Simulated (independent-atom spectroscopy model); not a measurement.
InBrO: microprobe k-ratios

Material: InBrO, density 5.283 g/cm³ (from a DFT-relaxed cell). Simulated microprobe data: single-scattering Monte Carlo (8000 tracks, Dirac elastic cross sections, Joy-Luo stopping), k-ratios against notional pure-element standards, absorption on the way out, no fluorescence or Coster-Kronig feeding. H to Be give no line. Absorption of lines under 1 keV comes from tables that are poor there, so their k-ratios are uncertain by tens of per cent; lines near an edge of the matrix are ill-defined too.

Beam 10 keV at normal incidence, take-off angle 52.5°.

```tsv
line	mass share (%)	k-ratio	k / mass fraction	escaping fraction	mean depth (nm)
In Lα	54.5	0.501	0.92	0.94	140
Br Lα	37.9	0.333	0.88	0.78	170
O Kα	7.6	0.0358	0.47	0.29	190
```

Run: 0.45 s of CPU time on 1 thread of Intel(R) Xeon(R) Processor @ 2.60GHz (shared host), peak memory 0.87 GiB. The time includes the standards where they had not yet been cached.
